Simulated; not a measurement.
Co: other elements on the same sites

These are results of an electronic-structure code, DFT PBEsol, scalar-relativistic, plane waves, PAW, not measurements. (420 eV cutoff, 18×18×6 k-mesh, Gaussian smearing of 0.10 eV, collinear spin)

Reference structure (relaxed):

Space group P6_3/mmc (No. 194). a = 2.455 Å, b = 2.455 Å, c = 7.965 Å, α = 90.00°, β = 90.00°, γ = 120.00°
```csv
atom,site,symmetry,x,y,z
Co,2a,-3m.,0.0000,0.0000,0.0000
Co,2c,-6m2,0.3333,0.6667,0.2500
```

Each substitution replaces an element on all its sites; cell and atoms are then relaxed within the symmetry of the start. The crystals needn't be the stable forms of their compositions. Lengths are those of the primitive cell. Mesh and smearing follow each crystal's size and gap, and collinear spin was kept, from parallel moments, in Co, Ni alone; the others ran without spin polarisation.

Spin-orbit coupling is left out, which matters for the bands and energies of heavy elements.

Q: Give the relaxed structure after Co→Ni.

A:
Space group P6_3/mmc (No. 194). a = 2.446 Å, b = 2.446 Å, c = 8.024 Å, α = 90.00°, β = 90.00°, γ = 120.00°
```json
{"atom": "Ni", "site": "2a", "symmetry": "-3m.", "x": "0.0000", "y": "0.0000", "z": "0.0000"}
{"atom": "Ni", "site": "2c", "symmetry": "-6m2", "x": "0.3333", "y": "0.6667", "z": "0.2500"}
```
It takes space group P6_3/mmc (No. 194, hexagonal). The conventional cell has a = 2.446 Å, b = 2.446 Å, c = 8.024 Å, α = 90.00°, β = 90.00°, γ = 120.00°. Around Ni (site symmetry -3m) lie 12 Ni at 2.45 Å. Ni (site symmetry -6m2) is surrounded by 12 Ni at 2.45 Å.

Q: Give the relaxed structure after Co→Fe.

A:
Space group P6_3/mmc (No. 194). a = 2.417 Å, b = 2.417 Å, c = 7.791 Å, α = 90.00°, β = 90.00°, γ = 120.00°
| atom | site | symmetry | x | y | z |
| --- | --- | --- | --- | --- | --- |
| Fe | 2a | -3m. | 0.0000 | 0.0000 | 0.0000 |
| Fe | 2c | -6m2 | 0.3333 | 0.6667 | 0.2500 |
The structure is hexagonal, space group P6_3/mmc (No. 194). The conventional cell has a = 2.417 Å, b = 2.417 Å, c = 7.791 Å, α = 90.00°, β = 90.00°, γ = 120.00°. Fe (site symmetry -3m) is surrounded by 12 Fe at 2.40 to 2.42 Å. Fe (site symmetry -6m2) has 12 Fe at 2.40 to 2.42 Å as nearest neighbours.

Timing: 5 of the runs behind this (PBEsol cell relaxation; inputs of 4 atoms) needed 24 s to 5.3 min of wall time each (median 92 s), on one thread of Arm Neoverse V1 or Intel Xeon at 2.7 GHz. Launch command: `dft run input.yaml --threads 1 --pin off --max-ram 2560MiB --backend cpu --events-out ev --progress --plain --runs-dir out`. The hosts were shared with other jobs. The program was a development build.
